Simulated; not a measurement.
The system is InHg.

```
CELL_PARAMETERS angstrom
1.79600 1.03692 4.35733
-1.79600 1.03692 4.35733
0.00000 -2.07384 4.35733
ATOMIC_POSITIONS crystal
Hg 0.00000 0.00000 0.00000
In 0.50000 0.50000 0.50000
```

Base run:

- Program: an electronic-structure code
- Functional: RPBE
- Potentials or basis: all-electron LAPW, scalar-relativistic
- Cutoff: 221 eV (chosen from the basis error)
- Basis error allowed: 0.001 eV/atom
- k mesh: 9 × 9 × 9
- Occupations: gaussian, width 0.02 eV
- Spin: no spin polarisation

Its results: band gap on the k mesh none (metal or under the smearing width); pressure 6.8 GPa.

Problem. The run is repeated on the same cell with these changes: functional from RPBE to PBEsol; occupations from gaussian, width 0.02 eV to gaussian, width 0.1 eV. What comes out?

Solution. Band gap on the k mesh none (metal or under the smearing width); pressure 0.4 GPa.

Wall-clock times with 2 atoms in the input: PBEsol single point, 23 s; RPBE single point, 25 s. They ran on one thread of Arm Neoverse V2. Each time covers all that its run computed. The hosts were shared, so the times are rough. The program was a development build.
